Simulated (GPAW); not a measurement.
## SrCd2P2 in GPAW: convergence with convergence criteria

The system is SrCd2P2.

```
Cd Sr P
1.0
     4.35952    0.00000    0.00000
    -2.17976    3.77546    0.00000
     0.00000    0.00000    7.31153
Cd Sr P
2 1 2
Direct
  0.66667 0.33333 0.36513
  0.33333 0.66667 0.63487
  0.00000 0.00000 0.00000
  0.33333 0.66667 0.25433
  0.66667 0.33333 0.74567
```

The cell comes from a database or a generator and needn't be the stable form of this composition.

| Property | Result |
| --- | --- |
| Program | GPAW 26.7.0 |
| Task | convergence study |
| Functional | PBE |
| Potentials or basis | GPAW PAW data sets (gpaw-data 1.2.1) |
| Cutoff | 600 eV |
| Basis | pw |
| k mesh | 4 × 4 × 3 |
| Occupations | fermi-dirac, width 0.05 eV |
| Spin | no spin polarisation |

These are the settings of the first run; the series varies convergence criteria, with any setting tied to it.

Hardware: 1 thread of Arm Neoverse V1 (shared host).

```tsv
convergence criteria	energy less the tightest run, at zero smearing (meV/atom)	largest force (eV/Å)	SCF cycles	CPU time (s)	peak memory (GiB)
density=0.001 energy=0.01 eigenstates=0.0001	0.00	0.115	8	20	0.2
default	0.00	0.109	10	27	0.2
density=1e-05 energy=1e-05	0.00	0.108	11	27	0.2
density=1e-05 forces=0.0001	0.00	0.109	12	29	0.21
density=1e-06 energy=1e-06 eigenstates=1e-10	0.00	0.109	13	32	0.2
```

Against the tightest run, the energy stays within 1 meV/atom from density=0.001 energy=0.01 eigenstates=0.0001 on; the largest force stays within 0.005 eV/Å from default on. The tightest run that finished is the yardstick and may itself not be fully converged.

Caveat, for the tightest run too: the k mesh is coarse.
